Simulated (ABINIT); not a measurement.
Crystal: YSe.

```xyz
2
Lattice="0.0000 2.8515 2.8515 2.8515 0.0000 2.8515 2.8515 2.8515 0.0000" Properties=species:S:1:pos:R:3 pbc="T T T"
Y     2.8515    2.8515    2.8515
Se    0.0000    0.0000    0.0000
```

```yaml
Program: ABINIT 10.8.3 (patched build)
Task: single point
Functional: PBE
Potentials_or_basis: JTH PAW PBE v2.0
Cutoff: 435 eV
k_mesh: 8 × 8 × 8
Occupations: fermi-dirac, width 0.05 eV
Spin: no spin polarisation
```

On this cell: pressure 3.0 GPa; largest force zero by symmetry; band gap on the k mesh none (metal or under the smearing width).

The same run follows on a disturbed copy (atoms moved at random, drawn with an rms of 0.05 Å):

```xyz
2
Lattice="0.0000 2.8515 2.8515 2.8515 0.0000 2.8515 2.8515 2.8515 0.0000" Properties=species:S:1:pos:R:3 pbc="T T T"
Y     2.8639    2.8707    2.8731
Se    0.0629    0.0015    0.0346
```

Q: What does the disturbed cell give?

A: The energy (extrapolated to zero smearing) moves by +5.4 meV/atom; pressure 3.1 GPa; largest force 0.386 eV/Å; band gap on the k mesh none (metal or under the smearing width).

Forces on the atoms (eV/Å):
```
Y    0.355 -0.124  0.090
Se  -0.355  0.124 -0.090
```

Stress tensor (GPa, compression positive):
```
 3.26  0.03 -0.02
 0.03  2.98  0.01
-0.02  0.01  2.97
```

Time and hardware: of two timed runs behind this (PBE single point; inputs of 2 atoms), the shorter took 7.8 s of wall time and the longer 53 s, on one thread of Intel Xeon 6975P-C (Granite Rapids). Launch command: `abinit run.abi > log 2>&1`. The hosts were shared with other jobs, which can slow a run.
